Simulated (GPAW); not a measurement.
Wanted: an ASE script for a GPAW 26.7.0 run.

```
Task                : single point
Functional          : PBEsol
Potentials or basis : PAW data sets generated in the run's folder for this functional
Cutoff              : 800 eV
Basis               : pw
k mesh              : 6 × 6 × 4
Occupations         : fermi-dirac, width 0.05 eV
Spin                : no spin polarisation
Ranks               : 4
Maxiter             : 150
```

Crystal: BaBrF.

```xyz
6
Lattice="4.5080 0.0000 0.0000 0.0000 4.5080 0.0000 0.0000 0.0000 7.4410" Properties=species:S:1:pos:R:3 pbc="T T T"
Ba   -0.0267    2.2601    6.0021
Ba    2.2037    0.0220    1.4085
Br    0.0031    2.3052    2.6229
Br    2.2297   -0.0234    4.8173
F     2.1796    2.2513    0.0601
F     0.0248    0.0022   -0.0312
```

The cell isn't the ideal one: atoms moved at random, drawn with an rms of 0.05 Å.

One way to write it, as run:

run.py

```python
from ase import Atoms
from ase.dft.bandgap import bandgap
from ase.io import write
from ase.units import GPa
from ase.parallel import parprint
from gpaw import GPAW, PW, setup_paths

setup_paths.insert(0, '.')

atoms = Atoms(['Ba', 'Ba', 'Br', 'Br', 'F', 'F'],
              cell=[[4.508, 0.0, 0.0],
                    [0.0, 4.508, 0.0],
                    [0.0, 0.0, 7.441]],
              scaled_positions=[[-0.00592, 0.501347, 0.806628],
                                [0.488838, 0.00487, 0.189285],
                                [0.000689, 0.511368, 0.352495],
                                [0.494606, -0.0052, 0.647405],
                                [0.483488, 0.49941, 0.008071],
                                [0.005504, 0.000485, -0.004193]],
              pbc=True)

calc = GPAW(mode=PW(800),
            xc='PBEsol',
            kpts={'size': (6, 6, 4), 'gamma': True},
            occupations={'name': 'fermi-dirac', 'width': 0.05},
            nbands=40,
            convergence={'density': 1e-05, 'energy': 1e-05},
            maxiter=150,
            txt='gpaw.txt')
atoms.calc = calc
energy = atoms.get_potential_energy()
forces = atoms.get_forces()
stress = atoms.get_stress()
calc.write('gs.gpw')
write('result.traj', atoms)
parprint(f'Energy: {energy:.6f} eV')
parprint('Forces (eV/A):')
parprint(forces.round(4))
parprint('Stress (GPa):', (stress / GPa).round(3))
parprint('Fermi level:', round(calc.get_fermi_level(), 4), 'eV')
parprint(f'Gap: {bandgap(calc)[0]:.4f} eV, direct: {bandgap(calc, direct=True)[0]:.4f} eV')
```

Potentials or basis: PAW data sets generated in the run's folder for this functional, pw.

The run is started by

```sh
$ gpaw-setup -f PBEsol Ba Br F
$ OMP_NUM_THREADS=1 mpirun -n 4 gpaw python run.py
```

Results of the run:

- Pressure: -1.1 GPa
- Largest force: 0.282 eV/Å
- Band gap on the k mesh: 4.71 eV, direct

Caveat: spin-orbit coupling is left out, which moves the levels of the heavy elements.

Run time: 2.5 min on 4 MPI ranks on Intel(R) Xeon(R) Platinum 8375C CPU @ 2.90GHz (Ice Lake), with other jobs on the host, peak memory 0.38 GiB a rank.
